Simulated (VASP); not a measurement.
# NbRu3 (Pm-3m) in VASP: a series of runs, part 4 of 4

VASP 6.6.1. Earlier steps stand in the parts before.

### Step 42. Equation of state, r2SCAN, 14.22 Å³/atom

INCAR reads:

```
ADDGRID = False
ALGO = Normal
EDIFF = 1E-6
ENCUT = 450
ISIF = 2
ISMEAR = 1
LASPH = True
LCHARG = False
LMIXTAU = True
LREAL = False
LWAVE = False
METAGGA = R2SCAN
NELM = 100
PREC = Accurate
SIGMA = 0.2
```

KPOINTS reads:

```
k-points
0
Gamma
  9 9 9
```

POSCAR reads:

```
NbRu3
1.0
    3.8458647614      0.0000000000      0.0000000000
    0.0000000000      3.8458647614      0.0000000000
    0.0000000000      0.0000000000      3.8458647614
Ru Nb
3 1
Direct
    0.5000000000      0.0000000000      0.5000000000
    0.5000000000      0.5000000000      0.0000000000
    0.0000000000      0.5000000000      0.5000000000
    0.0000000000      0.0000000000      0.0000000000
```

Potentials or basis: VASP PAW PBE potentials, release 64 (Ru_pv, Nb_sv).

On the command line:

```
$ cat potpaw_PBE.64/Ru_pv/POTCAR potpaw_PBE.64/Nb_sv/POTCAR > POTCAR
$ mpirun -np 1 vasp_std > vasp.out
```

Run time: 3.4 min. Hardware: 1 thread of Intel Xeon Platinum 8259CL at 2.50GHz (Skylake/Cascade Lake), shared host; peak memory 0.19 GiB.

These settings aren't checked as converged: the numbers below hold their error.

Results:

* Free energy: -101.6976 eV
* Pressure: 6.8 GPa
* Band gap on the k mesh: none (metal or under the smearing width)

Caveat: the PAW data sets were made with another functional, which shifts forces and pressure a little.

### Step 43. Equation of state, r2SCAN, 15.10 Å³/atom

INCAR is that of step 42.

KPOINTS is that of step 42.

POSCAR reads:

```
NbRu3
1.0
    3.9235799373      0.0000000000      0.0000000000
    0.0000000000      3.9235799373      0.0000000000
    0.0000000000      0.0000000000      3.9235799373
Ru Nb
3 1
Direct
    0.5000000000      0.0000000000      0.5000000000
    0.5000000000      0.5000000000      0.0000000000
    0.0000000000      0.5000000000      0.5000000000
    0.0000000000      0.0000000000      0.0000000000
```

On the command line:

```
$ cat potpaw_PBE.64/Ru_pv/POTCAR potpaw_PBE.64/Nb_sv/POTCAR > POTCAR
$ mpirun -np 1 vasp_std > vasp.out
```

Run time: 3.4 min. Hardware: 1 thread of Intel Xeon Platinum 8259CL at 2.50GHz (Skylake/Cascade Lake), shared host; peak memory 0.19 GiB.

The run converged, but some of its settings lie outside the range that counts as converged, so its numbers aren't taken as properties of the crystal.

Results:

```
Free energy            : -101.6596 eV
Pressure               : -9.9 GPa
Band gap on the k mesh : none (metal or under the smearing width)
```

Caveat: the PAW data sets were made with another functional, which shifts forces and pressure a little.

### Step 44. Equation of state, r2SCAN, 14.22 Å³/atom

Changes to INCAR since step 43:

```diff
@@ -14,2 +14,2 @@
 PREC = Accurate
-SIGMA = 0.2
+SIGMA = 0.1
```

KPOINTS is that of step 43.

POSCAR reads:

```
NbRu3
1.0
    3.8458647614      0.0000000000      0.0000000000
    0.0000000000      3.8458647614      0.0000000000
    0.0000000000      0.0000000000      3.8458647614
Ru Nb
3 1
Direct
    0.5000000000      0.0000000000      0.5000000000
    0.5000000000      0.5000000000      0.0000000000
    0.0000000000      0.5000000000      0.5000000000
    0.0000000000      0.0000000000      0.0000000000
```

On the command line:

```
$ cat potpaw_PBE.64/Ru_pv/POTCAR potpaw_PBE.64/Nb_sv/POTCAR > POTCAR
$ mpirun -np 1 vasp_std > vasp.out
```

Wall time 3.4 min (1 thread of Intel Xeon Platinum 8259CL at 2.50GHz (Skylake/Cascade Lake), shared host); peak memory 0.19 GiB.

These settings aren't checked as converged: the numbers below hold their error.

Results:

| Item | Value |
| --- | --- |
| Free energy | -101.6926 eV |
| Pressure | 6.9 GPa |
| Band gap on the k mesh | none (metal or under the smearing width) |

Caveat: the PAW data sets were made with another functional, which shifts forces and pressure a little.

### Step 45. Equation of state, r2SCAN, 15.10 Å³/atom

INCAR is that of step 44.

KPOINTS is that of step 44.

POSCAR reads:

```
NbRu3
1.0
    3.9235799373      0.0000000000      0.0000000000
    0.0000000000      3.9235799373      0.0000000000
    0.0000000000      0.0000000000      3.9235799373
Ru Nb
3 1
Direct
    0.5000000000      0.0000000000      0.5000000000
    0.5000000000      0.5000000000      0.0000000000
    0.0000000000      0.5000000000      0.5000000000
    0.0000000000      0.0000000000      0.0000000000
```

Potentials or basis: VASP PAW PBE potentials, release 64 (Ru_pv, Nb_sv).

On the command line:

```
$ cat potpaw_PBE.64/Ru_pv/POTCAR potpaw_PBE.64/Nb_sv/POTCAR > POTCAR
$ mpirun -np 1 vasp_std > vasp.out
```

Wall time 3.2 min (1 thread of Intel Xeon Platinum 8259CL at 2.50GHz (Skylake/Cascade Lake), shared host); peak memory 0.19 GiB.

These settings aren't checked as converged: the numbers below hold their error.

What came out:

```yaml
Free_energy: -101.6559 eV
Pressure: -9.9 GPa
Band_gap_on_the_k_mesh: none (metal or under the smearing width)
```

Caveat: the PAW data sets were made with another functional, which shifts forces and pressure a little.

### Step 46. Equation of state, r2SCAN, 14.22 Å³/atom

Changes to INCAR since step 45:

```diff
@@ -14,2 +14,2 @@
 PREC = Accurate
-SIGMA = 0.1
+SIGMA = 0.05
```

KPOINTS is that of step 45.

POSCAR reads:

```
NbRu3
1.0
    3.8458647614      0.0000000000      0.0000000000
    0.0000000000      3.8458647614      0.0000000000
    0.0000000000      0.0000000000      3.8458647614
Ru Nb
3 1
Direct
    0.5000000000      0.0000000000      0.5000000000
    0.5000000000      0.5000000000      0.0000000000
    0.0000000000      0.5000000000      0.5000000000
    0.0000000000      0.0000000000      0.0000000000
```

On the command line:

```
$ cat potpaw_PBE.64/Ru_pv/POTCAR potpaw_PBE.64/Nb_sv/POTCAR > POTCAR
$ mpirun -np 1 vasp_std > vasp.out
```

Run time: 3.5 min. Hardware: 1 thread of Intel Xeon Platinum 8259CL at 2.50GHz (Skylake/Cascade Lake), shared host; peak memory 0.19 GiB.

The run converged, but some of its settings lie outside the range that counts as converged, so its numbers aren't taken as properties of the crystal.

What came out:

```
Free energy            : -101.6896 eV
Pressure               : 6.8 GPa
Band gap on the k mesh : none (metal or under the smearing width)
```

Caveat: the PAW data sets were made with another functional, which shifts forces and pressure a little.

### Step 47. Equation of state, r2SCAN, 15.10 Å³/atom

INCAR is that of step 46.

KPOINTS is that of step 46.

POSCAR reads:

```
NbRu3
1.0
    3.9235799373      0.0000000000      0.0000000000
    0.0000000000      3.9235799373      0.0000000000
    0.0000000000      0.0000000000      3.9235799373
Ru Nb
3 1
Direct
    0.5000000000      0.0000000000      0.5000000000
    0.5000000000      0.5000000000      0.0000000000
    0.0000000000      0.5000000000      0.5000000000
    0.0000000000      0.0000000000      0.0000000000
```

On the command line:

```
$ cat potpaw_PBE.64/Ru_pv/POTCAR potpaw_PBE.64/Nb_sv/POTCAR > POTCAR
$ mpirun -np 1 vasp_std > vasp.out
```

Wall time 4 min (1 thread of Intel Xeon Platinum 8259CL at 2.50GHz (Skylake/Cascade Lake), shared host); peak memory 0.19 GiB.

These settings aren't checked as converged: the numbers below hold their error.

What came out:

* Free energy: -101.6532 eV
* Pressure: -9.9 GPa
* Band gap on the k mesh: none (metal or under the smearing width)

Caveat: the PAW data sets were made with another functional, which shifts forces and pressure a little.

### Step 48. Equation of state, r2SCAN, 14.22 Å³/atom

Changes to INCAR since step 47:

```diff
@@ -14,2 +14,2 @@
 PREC = Accurate
-SIGMA = 0.05
+SIGMA = 0.02
```

KPOINTS is that of step 47.

POSCAR reads:

```
NbRu3
1.0
    3.8458647614      0.0000000000      0.0000000000
    0.0000000000      3.8458647614      0.0000000000
    0.0000000000      0.0000000000      3.8458647614
Ru Nb
3 1
Direct
    0.5000000000      0.0000000000      0.5000000000
    0.5000000000      0.5000000000      0.0000000000
    0.0000000000      0.5000000000      0.5000000000
    0.0000000000      0.0000000000      0.0000000000
```

Potentials or basis: VASP PAW PBE potentials, release 64 (Ru_pv, Nb_sv).

On the command line:

```
$ cat potpaw_PBE.64/Ru_pv/POTCAR potpaw_PBE.64/Nb_sv/POTCAR > POTCAR
$ mpirun -np 1 vasp_std > vasp.out
```

It took 4.5 min on 1 thread of Intel Xeon Platinum 8259CL at 2.50GHz (Skylake/Cascade Lake), shared host; peak memory 0.19 GiB.

The run converged, but some of its settings lie outside the range that counts as converged, so its numbers aren't taken as properties of the crystal.

Results:

```yaml
Free_energy: -101.6886 eV
Pressure: 6.9 GPa
Band_gap_on_the_k_mesh: none (metal or under the smearing width)
```

Caveat: the PAW data sets were made with another functional, which shifts forces and pressure a little.

### Step 49. Equation of state, r2SCAN, 15.10 Å³/atom

INCAR is that of step 48.

KPOINTS is that of step 48.

POSCAR reads:

```
NbRu3
1.0
    3.9235799373      0.0000000000      0.0000000000
    0.0000000000      3.9235799373      0.0000000000
    0.0000000000      0.0000000000      3.9235799373
Ru Nb
3 1
Direct
    0.5000000000      0.0000000000      0.5000000000
    0.5000000000      0.5000000000      0.0000000000
    0.0000000000      0.5000000000      0.5000000000
    0.0000000000      0.0000000000      0.0000000000
```

On the command line:

```
$ cat potpaw_PBE.64/Ru_pv/POTCAR potpaw_PBE.64/Nb_sv/POTCAR > POTCAR
$ mpirun -np 1 vasp_std > vasp.out
```

Wall time 4.8 min (1 thread of Intel Xeon Platinum 8259CL at 2.50GHz (Skylake/Cascade Lake), shared host); peak memory 0.19 GiB.

The run converged, but some of its settings lie outside the range that counts as converged, so its numbers aren't taken as properties of the crystal.

What came out:

| Property | Result |
| --- | --- |
| Free energy | -101.6528 eV |
| Pressure | -9.8 GPa |
| Band gap on the k mesh | none (metal or under the smearing width) |

Caveat: the PAW data sets were made with another functional, which shifts forces and pressure a little.

### Step 50. Equation of state, r2SCAN, 14.22 Å³/atom

Changes to INCAR since step 49:

```diff
@@ -13,3 +13,3 @@
 NELM = 100
-PREC = Accurate
-SIGMA = 0.02
+PREC = Low
+SIGMA = 0.15
```

KPOINTS is that of step 49.

POSCAR reads:

```
NbRu3
1.0
    3.8458647614      0.0000000000      0.0000000000
    0.0000000000      3.8458647614      0.0000000000
    0.0000000000      0.0000000000      3.8458647614
Ru Nb
3 1
Direct
    0.5000000000      0.0000000000      0.5000000000
    0.5000000000      0.5000000000      0.0000000000
    0.0000000000      0.5000000000      0.5000000000
    0.0000000000      0.0000000000      0.0000000000
```

On the command line:

```
$ cat potpaw_PBE.64/Ru_pv/POTCAR potpaw_PBE.64/Nb_sv/POTCAR > POTCAR
$ mpirun -np 1 vasp_std > vasp.out
```

Run time: 2.2 min. Hardware: 1 thread of Intel Xeon Platinum 8259CL at 2.50GHz (Skylake/Cascade Lake), shared host; peak memory 0.15 GiB.

The run converged, but some of its settings lie outside the range that counts as converged, so its numbers aren't taken as properties of the crystal.

What came out:

```yaml
Free_energy: -101.6940 eV
Pressure: 7.6 GPa
Band_gap_on_the_k_mesh: none (metal or under the smearing width)
```

Caveat: the PAW data sets were made with another functional, which shifts forces and pressure a little.

### Step 51. Equation of state, r2SCAN, 15.10 Å³/atom

INCAR is that of step 50.

KPOINTS is that of step 50.

POSCAR reads:

```
NbRu3
1.0
    3.9235799373      0.0000000000      0.0000000000
    0.0000000000      3.9235799373      0.0000000000
    0.0000000000      0.0000000000      3.9235799373
Ru Nb
3 1
Direct
    0.5000000000      0.0000000000      0.5000000000
    0.5000000000      0.5000000000      0.0000000000
    0.0000000000      0.5000000000      0.5000000000
    0.0000000000      0.0000000000      0.0000000000
```

Potentials or basis: VASP PAW PBE potentials, release 64 (Ru_pv, Nb_sv).

On the command line:

```
$ cat potpaw_PBE.64/Ru_pv/POTCAR potpaw_PBE.64/Nb_sv/POTCAR > POTCAR
$ mpirun -np 1 vasp_std > vasp.out
```

Wall time 2.4 min (1 thread of Intel Xeon Platinum 8259CL at 2.50GHz (Skylake/Cascade Lake), shared host); peak memory 0.15 GiB.

The run converged, but some of its settings lie outside the range that counts as converged, so its numbers aren't taken as properties of the crystal.

Results:

```yaml
Free_energy: -101.6734 eV
Pressure: -9.1 GPa
Band_gap_on_the_k_mesh: none (metal or under the smearing width)
```

Caveat: the PAW data sets were made with another functional, which shifts forces and pressure a little.

### Step 52. Equation of state, r2SCAN, 14.22 Å³/atom

Changes to INCAR since step 51:

```diff
@@ -13,3 +13,3 @@
 NELM = 100
-PREC = Low
+PREC = Normal
 SIGMA = 0.15
```

KPOINTS is that of step 51.

POSCAR reads:

```
NbRu3
1.0
    3.8458647614      0.0000000000      0.0000000000
    0.0000000000      3.8458647614      0.0000000000
    0.0000000000      0.0000000000      3.8458647614
Ru Nb
3 1
Direct
    0.5000000000      0.0000000000      0.5000000000
    0.5000000000      0.5000000000      0.0000000000
    0.0000000000      0.5000000000      0.5000000000
    0.0000000000      0.0000000000      0.0000000000
```

On the command line:

```
$ cat potpaw_PBE.64/Ru_pv/POTCAR potpaw_PBE.64/Nb_sv/POTCAR > POTCAR
$ mpirun -np 1 vasp_std > vasp.out
```

Wall time 2 min (1 thread of Intel Xeon Platinum 8259CL at 2.50GHz (Skylake/Cascade Lake), shared host); peak memory 0.16 GiB.

The run converged, but some of its settings lie outside the range that counts as converged, so its numbers aren't taken as properties of the crystal.

Results:

```
Free energy            : -101.6957 eV
Pressure               : 6.9 GPa
Band gap on the k mesh : none (metal or under the smearing width)
```

Caveat: the PAW data sets were made with another functional, which shifts forces and pressure a little.

### Step 53. Equation of state, r2SCAN, 15.10 Å³/atom

INCAR is that of step 52.

KPOINTS is that of step 52.

POSCAR reads:

```
NbRu3
1.0
    3.9235799373      0.0000000000      0.0000000000
    0.0000000000      3.9235799373      0.0000000000
    0.0000000000      0.0000000000      3.9235799373
Ru Nb
3 1
Direct
    0.5000000000      0.0000000000      0.5000000000
    0.5000000000      0.5000000000      0.0000000000
    0.0000000000      0.5000000000      0.5000000000
    0.0000000000      0.0000000000      0.0000000000
```

On the command line:

```
$ cat potpaw_PBE.64/Ru_pv/POTCAR potpaw_PBE.64/Nb_sv/POTCAR > POTCAR
$ mpirun -np 1 vasp_std > vasp.out
```

Run time: 1.9 min. Hardware: 1 thread of Intel Xeon Platinum 8259CL at 2.50GHz (Skylake/Cascade Lake), shared host; peak memory 0.16 GiB.

The run converged, but some of its settings lie outside the range that counts as converged, so its numbers aren't taken as properties of the crystal.

What came out:

```
Free energy            : -101.6581 eV
Pressure               : -9.9 GPa
Band gap on the k mesh : none (metal or under the smearing width)
```

Caveat: the PAW data sets were made with another functional, which shifts forces and pressure a little.

### Step 54. Equation of state, r2SCAN, 14.22 Å³/atom

Changes to INCAR since step 53:

```diff
@@ -9,3 +9,3 @@
 LMIXTAU = True
-LREAL = False
+LREAL = Auto
 LWAVE = False
@@ -13,3 +13,3 @@
 NELM = 100
-PREC = Normal
+PREC = Accurate
 SIGMA = 0.15
```

KPOINTS is that of step 53.

POSCAR reads:

```
NbRu3
1.0
    3.8458647614      0.0000000000      0.0000000000
    0.0000000000      3.8458647614      0.0000000000
    0.0000000000      0.0000000000      3.8458647614
Ru Nb
3 1
Direct
    0.5000000000      0.0000000000      0.5000000000
    0.5000000000      0.5000000000      0.0000000000
    0.0000000000      0.5000000000      0.5000000000
    0.0000000000      0.0000000000      0.0000000000
```

Potentials or basis: VASP PAW PBE potentials, release 64 (Ru_pv, Nb_sv).

On the command line:

```
$ cat potpaw_PBE.64/Ru_pv/POTCAR potpaw_PBE.64/Nb_sv/POTCAR > POTCAR
$ mpirun -np 1 vasp_std > vasp.out
```

Run time: 4.8 min. Hardware: 1 thread of Intel Xeon Platinum 8259CL at 2.50GHz (Skylake/Cascade Lake), shared host; peak memory 0.18 GiB.

The run converged, but some of its settings lie outside the range that counts as converged, so its numbers aren't taken as properties of the crystal.

What came out:

| Property | Result |
| --- | --- |
| Free energy | -101.7005 eV |
| Pressure | 6.7 GPa |
| Band gap on the k mesh | none (metal or under the smearing width) |

Caveat: the PAW data sets were made with another functional, which shifts forces and pressure a little.

### Step 55. Equation of state, r2SCAN, 15.10 Å³/atom

INCAR is that of step 54.

KPOINTS is that of step 54.

POSCAR reads:

```
NbRu3
1.0
    3.9235799373      0.0000000000      0.0000000000
    0.0000000000      3.9235799373      0.0000000000
    0.0000000000      0.0000000000      3.9235799373
Ru Nb
3 1
Direct
    0.5000000000      0.0000000000      0.5000000000
    0.5000000000      0.5000000000      0.0000000000
    0.0000000000      0.5000000000      0.5000000000
    0.0000000000      0.0000000000      0.0000000000
```

On the command line:

```
$ cat potpaw_PBE.64/Ru_pv/POTCAR potpaw_PBE.64/Nb_sv/POTCAR > POTCAR
$ mpirun -np 1 vasp_std > vasp.out
```

Run time: 4.8 min. Hardware: 1 thread of Intel Xeon Platinum 8259CL at 2.50GHz (Skylake/Cascade Lake), shared host; peak memory 0.18 GiB.

The run converged, but some of its settings lie outside the range that counts as converged, so its numbers aren't taken as properties of the crystal.

What came out:

```yaml
Free_energy: -101.6618 eV
Pressure: -9.7 GPa
Band_gap_on_the_k_mesh: none (metal or under the smearing width)
```

Caveat: the PAW data sets were made with another functional, which shifts forces and pressure a little.

### Step 56. Equation of state, r2SCAN, 14.22 Å³/atom

Changes to INCAR since step 55:

```diff
@@ -2,3 +2,3 @@
 ALGO = Normal
-EDIFF = 1E-6
+EDIFF = 0.01
 ENCUT = 450
@@ -9,3 +9,3 @@
 LMIXTAU = True
-LREAL = Auto
+LREAL = False
 LWAVE = False
```

KPOINTS is that of step 55.

POSCAR reads:

```
NbRu3
1.0
    3.8458647614      0.0000000000      0.0000000000
    0.0000000000      3.8458647614      0.0000000000
    0.0000000000      0.0000000000      3.8458647614
Ru Nb
3 1
Direct
    0.5000000000      0.0000000000      0.5000000000
    0.5000000000      0.5000000000      0.0000000000
    0.0000000000      0.5000000000      0.5000000000
    0.0000000000      0.0000000000      0.0000000000
```

On the command line:

```
$ cat potpaw_PBE.64/Ru_pv/POTCAR potpaw_PBE.64/Nb_sv/POTCAR > POTCAR
$ mpirun -np 1 vasp_std > vasp.out
```

Wall time 2.3 min (1 thread of Intel Xeon Platinum 8259CL at 2.50GHz (Skylake/Cascade Lake), shared host); peak memory 0.19 GiB.

The run converged, but some of its settings lie outside the range that counts as converged, so its numbers aren't taken as properties of the crystal.

Results:

```
Free energy            : -101.6869 eV
Pressure               : 4.4 GPa
Band gap on the k mesh : none (metal or under the smearing width)
```

Caveat: the PAW data sets were made with another functional, which shifts forces and pressure a little.

### Step 57. Equation of state, r2SCAN, 15.10 Å³/atom

INCAR is that of step 56.

KPOINTS is that of step 56.

POSCAR reads:

```
NbRu3
1.0
    3.9235799373      0.0000000000      0.0000000000
    0.0000000000      3.9235799373      0.0000000000
    0.0000000000      0.0000000000      3.9235799373
Ru Nb
3 1
Direct
    0.5000000000      0.0000000000      0.5000000000
    0.5000000000      0.5000000000      0.0000000000
    0.0000000000      0.5000000000      0.5000000000
    0.0000000000      0.0000000000      0.0000000000
```

Potentials or basis: VASP PAW PBE potentials, release 64 (Ru_pv, Nb_sv).

On the command line:

```
$ cat potpaw_PBE.64/Ru_pv/POTCAR potpaw_PBE.64/Nb_sv/POTCAR > POTCAR
$ mpirun -np 1 vasp_std > vasp.out
```

It took 2.4 min on 1 thread of Intel Xeon Platinum 8259CL at 2.50GHz (Skylake/Cascade Lake), shared host; peak memory 0.19 GiB.

The run converged, but some of its settings lie outside the range that counts as converged, so its numbers aren't taken as properties of the crystal.

Results:

```
Free energy            : -101.6570 eV
Pressure               : -10.0 GPa
Band gap on the k mesh : none (metal or under the smearing width)
```

Caveat: the PAW data sets were made with another functional, which shifts forces and pressure a little.

### Step 58. Equation of state, r2SCAN, 14.22 Å³/atom

Changes to INCAR since step 57:

```diff
@@ -2,3 +2,3 @@
 ALGO = Normal
-EDIFF = 0.01
+EDIFF = 0.001
 ENCUT = 450
```

KPOINTS is that of step 57.

POSCAR reads:

```
NbRu3
1.0
    3.8458647614      0.0000000000      0.0000000000
    0.0000000000      3.8458647614      0.0000000000
    0.0000000000      0.0000000000      3.8458647614
Ru Nb
3 1
Direct
    0.5000000000      0.0000000000      0.5000000000
    0.5000000000      0.5000000000      0.0000000000
    0.0000000000      0.5000000000      0.5000000000
    0.0000000000      0.0000000000      0.0000000000
```

On the command line:

```
$ cat potpaw_PBE.64/Ru_pv/POTCAR potpaw_PBE.64/Nb_sv/POTCAR > POTCAR
$ mpirun -np 1 vasp_std > vasp.out
```

Wall time 2.7 min (1 thread of Intel Xeon Platinum 8259CL at 2.50GHz (Skylake/Cascade Lake), shared host); peak memory 0.19 GiB.

The run converged, but some of its settings lie outside the range that counts as converged, so its numbers aren't taken as properties of the crystal.

Results:

| Item | Value |
| --- | --- |
| Free energy | -101.6937 eV |
| Pressure | 6.5 GPa |
| Band gap on the k mesh | none (metal or under the smearing width) |

Caveat: the PAW data sets were made with another functional, which shifts forces and pressure a little.
